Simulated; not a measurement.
# CrB2: the effect of functional

Crystal: CrB2.

```
Cr B
1.0
     2.95007    0.00000    0.00000
    -1.47503    2.55483    0.00000
     0.00000    0.00000    3.04940
Cr B
1 2
Direct
  0.00000 0.00000 0.00000
  0.66667 0.33333 0.50000
  0.33333 0.66667 0.50000
```

The cell isn't the ideal one: volume scaled by 0.98.

Alike in all runs:

```yaml
Program: an electronic-structure code
Task: single point
Potentials_or_basis: all-electron LAPW, scalar-relativistic
Basis_error_allowed: 0.002 eV/atom
k_mesh: 10 × 10 × 9
Occupations: fermi-dirac, width 0.05 eV
Spin: collinear spin, ferromagnetic start
Starting_moments: "[3.0, 0.0, 0.0] μB"
```

```tsv
functional	cutoff	pressure (GPa)	moment (μB)
LDA	302 eV (chosen from the basis error)	-15.4	0.69
PBEsol	299 eV (chosen from the basis error)	?	?
r2SCAN	298 eV (chosen from the basis error)	6.5	1.98
```

**Question.** What does the run with functional PBEsol give?

**Answer.** Pressure -6.7 GPa; moment 1.04 μB.

Caveats: a cell with one magnetic atom can't hold antiferromagnetic order, which such compounds often take.

Wall time of the runs with 3 atoms in the input: PBEsol single point, 4 s; LDA single point, 4 s; r2SCAN single point, 6.7 s. They ran on 4 threads of Intel Xeon 6975P-C (Granite Rapids). This isn't a like-for-like benchmark. The hosts were shared, so the times are rough. The program was a development build.
